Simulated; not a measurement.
All numbers below come from DFT PBE, scalar-relativistic, plane waves, PAW. All cells share a 420 eV cutoff and Γ-centred k meshes spaced about 0.3 Å⁻¹ or finer (0.25 for metals, 2π included). No spin polarisation. Cell and atoms relax within the symmetry of the start, first on a coarse mesh.

One candidate of a structure search for Ca2Bi was built on the sites of a database cell of Ag2S (P2_1/m), with a guessed size:

```cif
data_structure
_symmetry_space_group_name_H-M 'P2_1/m'
_symmetry_Int_Tables_number 11
_cell_length_a 4.6138
_cell_length_b 8.0848
_cell_length_c 4.6316
_cell_angle_alpha 90.000
_cell_angle_beta 115.900
_cell_angle_gamma 90.000
_cell_volume 155.42
loop_
_atom_site_label
_atom_site_type_symbol
_atom_site_symmetry_multiplicity
_atom_site_Wyckoff_symbol
_atom_site_fract_x
_atom_site_fract_y
_atom_site_fract_z
_atom_site_occupancy
Ca1 Ca 2 e 0.56208 0.25000 0.94323 1
Ca2 Ca 2 c 0.00000 0.50000 0.50000 1
Bi1 Bi 2 e 0.20459 0.25000 0.30478 1
```

Problem. Where does the relaxation end?

Solution. It goes from P2_1/m at 25.9 Å³/atom to Cmcm at 32.5 Å³/atom. Conventional cell: a = 5.733 Å, b = 9.663 Å, c = 7.033 Å. Ca on a site of symmetry m2m has 3 Bi at 3.25–3.28 Å, 2 Bi at 3.52 Å and 6 Ca at 3.68–3.72 Å; Ca on a site of symmetry 2/m has 8 Ca at 3.52–3.72 Å and 6 Bi at 3.63–3.75 Å; Bi has 3 Ca at 3.25–3.28 Å and 8 Ca at 3.52–3.75 Å.

```cif
data_structure
_symmetry_space_group_name_H-M 'Cmcm'
_symmetry_Int_Tables_number 63
_cell_length_a 5.7332
_cell_length_b 9.6626
_cell_length_c 7.0331
_cell_angle_alpha 90.000
_cell_angle_beta 90.000
_cell_angle_gamma 90.000
_cell_volume 389.62
loop_
_atom_site_label
_atom_site_type_symbol
_atom_site_symmetry_multiplicity
_atom_site_Wyckoff_symbol
_atom_site_fract_x
_atom_site_fract_y
_atom_site_fract_z
_atom_site_occupancy
Ca1 Ca 4 c 0.50000 0.33505 0.25000 1
Ca2 Ca 4 b 0.50000 0.00000 0.50000 1
Bi1 Bi 4 c 0.50000 0.67112 0.25000 1
```

Problem. Compare it with the best structure found for Ca2Bi at this level.

Solution. It lies 147 meV/atom above the lowest cell, into which a cell as deposited in COD also relaxes. Space group I4/mmm (No. 139), tetragonal, a = 4.860 Å, c = 17.036 Å. Ca on a site of symmetry mmm has 4 Bi at 3.37 Å, 4 Ca at 3.44 Å and 4 Ca at 3.83 Å; around Ca on a site of symmetry 4mm lie 1 Bi at 3.23 Å, 4 Bi at 3.49 Å and 4 Ca at 3.83 Å; Bi is surrounded by 9 Ca at 3.23–3.49 Å. Counting all near atoms (those within 1.25 times the shortest distance at each site; a plus sign parts nearer from farther groups; a slash parts the counts of unlike sites), the guess's end has Ca 11/14, Bi 11 and the lowest cell has Ca 9/8+4, Bi 9. The lowest cell has 33.5 Å³/atom and no gap on its mesh; the guess's end has none either.

These runs have no spin–orbit coupling, which can matter for Bi. The zero gap of I4/mmm may come from the functional, which often closes small gaps, or the cell may be a true semimetal. The guess's end is held by its symmetry and can be a saddle point. Forms with larger cells weren't tried and may lie lower. Some structure types and database cells were kept out of the candidates from the start, so a known form may be missing.

Cost: 5 of the runs behind this (PBE cell relaxation; inputs of 6 atoms) took 92 s to 2.1 min of wall time each (median 93 s), on one thread of Intel Xeon Platinum 8175M (Skylake/Cascade Lake). Launch command: `dft run input.yaml --threads 1 --pin off --max-ram 2560MiB --backend cpu --events-out ev --progress --plain --runs-dir out`. The hosts were shared, so the times are rough. The program was a development build.
